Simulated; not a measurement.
# Y₂In: how the axes shrink under pressure

Y₂In, P6_3/mmc, a = 5.327 Å, c = 6.653 Å. The structure is a COD entry; whether it is the stable form wasn't checked. The program: PBEsol, PAW, 420 eV, Γ-centred 12×12×6 mesh on 6 atoms, Gaussian smearing 0.10 eV; no spin polarisation. Cell and atoms are relaxed at each pressure, and no other structure is tried, so the rows at high pressure may lie past a change of phase. y = 100 ln(c/c0) with c0 = 6.6527 Å, so nearly a change in per cent. The pressures are the targets, met within 0.03 GPa.

```tsv
P (GPa)	y	100 ln(a/a0)
-3.0	?	?
0.0	0.00	0.00
3.0	-1.83	-1.42
8.0	-4.43	-3.35
15.0	-7.18	-5.53
30.0	-11.46	-9.08
60.0	-17.10	-13.96
```

**Question.** Fit y = c1 P + c2 P² to the other rows, give the linear compressibility along c, and predict the missing y.

**Answer.** Least squares on the rows shown. y = −0.51676 P + 0.0038919 P². The linear compressibility along c is −c1/100 = 5.17 per TPa, against 3.97 along a from the same fit to the last column (its missing entry is 1.76): the crystal is softer along c at low pressure. The runs next to zero pressure give 6.88 and 5.28, so a parabola over the whole range misstates the start. With a term in P³ added, the coefficient of P becomes -0.6242, 21 % more, which shows how far this figure hangs on the form. At P = -3.0 the fit asked for gives 1.59. The run gave 2.30, so the fit is 0.71 too low, within twice the rms miss on the fitted rows (0.40).

Run times: 7 of the runs behind this (inputs of 6 atoms) took 1.8 to 3 min of wall time each (median 2 min), on one thread of Arm Neoverse V1. Of these: PBEsol cell relaxation, 3 min. Launch command: `dft run input.yaml --threads 1 --pin off --max-ram 2560MiB --backend cpu --events-out ev --progress --plain --runs-dir out`. The hosts were shared, and the program was a development build.
